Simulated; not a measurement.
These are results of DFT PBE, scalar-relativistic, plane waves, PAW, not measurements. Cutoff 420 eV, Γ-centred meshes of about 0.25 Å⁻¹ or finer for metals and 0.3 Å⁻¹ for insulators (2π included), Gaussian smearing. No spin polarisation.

This relaxed ZrC cell comes from a structure search over trial cells.

```
Zr C
1.0
     0.00000    2.35430    2.35430
     2.35430    0.00000    2.35430
     2.35430    2.35430    0.00000
Zr C
1 1
Cartesian
  2.3543 2.3543 2.3543
  0.0000 0.0000 0.0000
```

Question: Is this structure dynamically stable?

Answer: As far as tested, yes. The phonons on a 4×4×4 q mesh of the computed 2-atom cell show no imaginary mode. (Phonon run: 16×16×16 k mesh, Gaussian smearing of 0.10 eV.) After random moves of the atoms it relaxes back. The optical modes at Γ lie at 419 cm⁻¹, and the highest mode on the mesh lies at 653 cm⁻¹. The cell is of the rock salt type. Zr has 6 C at 2.35 Å; around C lie 6 Zr at 2.35 Å. It has the structure into which a cell as deposited in COD relaxes.

Phonons of metals hang on the k mesh and the smearing.

Wall times, where recorded: PBE cell relaxation (3 runs, 2 atoms), 13 to 17 s each on one thread; PBE phonon run, 6.1 min on 3 threads. They ran on Arm Neoverse V1. This isn't a like-for-like benchmark. The hosts were shared, and the program was a development build.
